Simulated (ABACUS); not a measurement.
NbRu:

```
Ru Nb
1.0
     3.18400    0.00000    0.00000
     0.00000    3.18400    0.00000
     0.00000    0.00000    3.18400
Ru Nb
1 1
Direct
  0.50000 0.50000 0.50000
  0.00000 0.00000 0.00000
```

```yaml
Program: ABACUS 3.10.1
Task: single point
Functional: PBEsol
Potentials_or_basis: PseudoDojo NC SR 0.4.1 PBEsol standard
Cutoff: 1143 eV
Density_cutoff: 4572 eV
Basis: plane waves
k_mesh: 8 × 8 × 8
Occupations: fermi-dirac, width 0.05 eV
Spin: no spin polarisation
```

On this cell: pressure -9.4 GPa; largest force zero by symmetry; band gap on the k mesh none (metal or under the smearing width).

The same run follows on a disturbed copy (atoms moved at random, drawn with an rms of 0.05 Å):

```
Ru Nb
1.0
     3.18400    0.00000    0.00000
     0.00000    3.18400    0.00000
     0.00000    0.00000    3.18400
Ru Nb
1 1
Cartesian
  1.6034 1.6182 1.6221
  0.0270 -0.0003 0.0030
```

**Question.** What does the disturbed cell give?

**Answer.** The energy (extrapolated to zero smearing) moves by +0.7 meV/atom; pressure -9.3 GPa; largest force 0.072 eV/Å; band gap on the k mesh none (metal or under the smearing width).

Forces on the atoms (eV/Å):
```
Ru   0.027 -0.046 -0.047
Nb  -0.027  0.046  0.047
```

Timing: of two timed runs behind this (PBEsol single point; inputs of 2 atoms), the shorter took 5.9 s of wall time and the longer 44 s, on 4 MPI ranks of Intel Xeon 6975P-C (Granite Rapids). Launch command: `OMP_NUM_THREADS=1 mpirun -np 4 abacus > log`. The hosts were shared with other jobs, which can slow a run.
